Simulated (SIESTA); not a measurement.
**NaCN under changes of volume**

One of the cells (16.978 Å³/atom); the others are scaled copies at fixed shape and fractional positions:

```
Na N C
1.0
    -1.85503    2.82379    2.43086
     1.85503   -2.82379    2.43086
     1.85503    2.82379   -2.43086
Na N C
1 1 1
Direct
  0.01142 0.01142 0.00000
  0.37245 0.87245 0.50000
  0.61613 0.11613 0.50000
```

The cell comes from a database or a generator and needn't be the stable form of this composition.

| Quantity | Value |
| --- | --- |
| Program | SIESTA 5.4.2 |
| Functional | PBE |
| Potentials or basis | PseudoDojo 0.4 standard (PBE files) |
| Basis | DZP (energy shift 0.003 Ry; two zetas on semicore shells) |
| Grid cutoff | 800 Ry |
| Energy shift | 0.003 Ry |
| k mesh | 9 × 9 × 9 |
| Occupations | fermi-dirac, width 0.05 eV |
| Spin | no spin polarisation |

```csv
volume (Å³/atom),energy over the lowest point (meV/atom),pressure (GPa),gap on the mesh (eV),largest force (eV/Å)
15.646,?,?,?,?
15.979,27.31,6.7,5.47,4.632
16.312,15.37,4.8,5.43,3.658
16.978,2.04,1.7,5.33,1.879
17.311,0.00,0.3,5.29,1.070
17.644,0.70,-0.9,5.24,0.317
```

Problem. What does the run at 15.646 Å³/atom give?

Solution. Energy over the lowest point 43.28 meV/atom; pressure 8.7 GPa; gap on the mesh 5.53 eV; largest force 5.672 eV/Å.

Worked out: A Birch-Murnaghan fit of order 3 (a polynomial in V^(-2/3)) to the other rows has its minimum at 17.39 Å³/atom with B0 = V·E''(V) = 67 GPa and B' = 3.9 at fixed shape and positions, which overstates the stiffness. It gives 43.24 meV/atom at 15.646 Å³/atom, against the run's 43.28, and -dE/dV = 8.7 GPa, against 8.7. A straight line through the other rows of the gap, of slope -2.33 eV per unit of ln V, extrapolates to 5.52 eV, against the run's 5.53.

Energies are extrapolated to zero smearing.

Caveats: an odd mesh through Γ misses points on the zone boundary, where band edges often lie; the basis of atomic orbitals isn't converged, which shifts pressures, moduli and gaps; forces of over 1 eV/Å show positions far from the minimum, so gaps and moduli don't describe the material at rest (some runs).

Timing: 6 timed runs behind this (PBE single point; inputs of 3 atoms) took 32 to 36 s of wall time each (median 35 s), on one thread of AMD EPYC 9R45 (Zen 5). Launch command of the longest: `siesta NaCN.fdf > NaCN.out 2>&1`. The hosts were shared with other jobs, which can slow a run.
